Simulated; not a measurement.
**Two inputs for BeH₈N₂F₄**

Cell: a computed structure from the Materials Project (it need not be an observed phase), atoms as given.

Space group Pnma (No. 62); a = 7.5137, b = 6.1048, c = 10.5820 Å.

```csv
site,Wyckoff,site symmetry,x,y,z
Be,4c,.m.,0.7504,0.7500,0.5828
H5,8d,1,0.1697,0.3875,0.0366
H6,8d,1,0.6138,0.6137,0.1746
H7,4c,.m.,0.4204,0.7500,0.1361
H10,4c,.m.,0.3834,0.7500,0.6692
H12,4c,.m.,0.5029,0.2500,0.7149
H14,4c,.m.,0.6679,0.7500,0.8853
N37,4c,.m.,0.4647,0.2500,0.8079
N38,4c,.m.,0.1959,0.2500,0.0904
F45,4c,.m.,0.2817,0.2500,0.5630
F46,4c,.m.,0.9550,0.7500,0.6140
F47,8d,1,0.6713,0.9648,0.6390
```

One atom of each set is listed.

Reference run. Method: Kohn–Sham DFT, PBE, plane waves and PAW, scalar-relativistic, 420 eV cutoff, Γ-centred 3×4×2 k-points, Fermi–Dirac smearing 0.02 eV.

**Question.** The input is changed as follows: `kpoints.mp_grid.grid`: [3, 4, 2] → [1, 1, 1]; `scf.max_iter`: not typed → 50. What happens to V_zz (10²¹ V/m²) and η?

**Answer.** 

```tsv
site	V_zz reference	η reference	V_zz changed	η changed
Be	-0.095	0.99	-0.11	0.99
H5	2.95	0.02	2.94	0.02
H6	2.81	0.04	2.80	0.04
H7	2.42	0.00	2.41	0.00
H10	3.22	0.02	3.21	0.02
H12	3.24	0.00	3.24	0.00
H14	2.21	0.01	2.20	0.01
N37	-0.50	0.88	0.67	0.39
N38	-1.23	0.48	1.15	0.99
F45	4.42	0.45	5.05	0.71
F46	6.96	0.13	7.09	0.28
F47	4.63	0.15	4.48	0.10
```

The largest change of V_zz along a kept axis is on F45, from 4.42 to 5.05. In per cent, |V_zz| changes by 0 on H, -3 to +14 on F (all sites that start above 0.5, bar those whose gradient vanishes or changes sign or whose main axis turns by over 40°). Where |V_zz| stays above 0.1 and the axes keep their order, η moves most on F45, from 0.45 to 0.71. On N38, N37 the largest principal value lies along another axis in the second run, so the two V_zz can't be compared directly. SCF iterations: 8 and 8. The changed input holds the Γ point alone as its k-mesh, so its numbers aren't properties of the crystal.

On the reference run: The lattice is static: at room temperature ammonium may turn and average the couplings of its hydrogen.

Timing: of two timed runs behind this (inputs of 60 atoms), the shorter took 18 s of wall time and the longer 3 min, on one thread of Arm Neoverse N1. Launch command: `dft run input.yaml --threads 1 --pin off --max-ram 2560MiB --backend cpu --events-out ev --progress --plain --runs-dir out`. The hosts were shared, and the program was a development build.
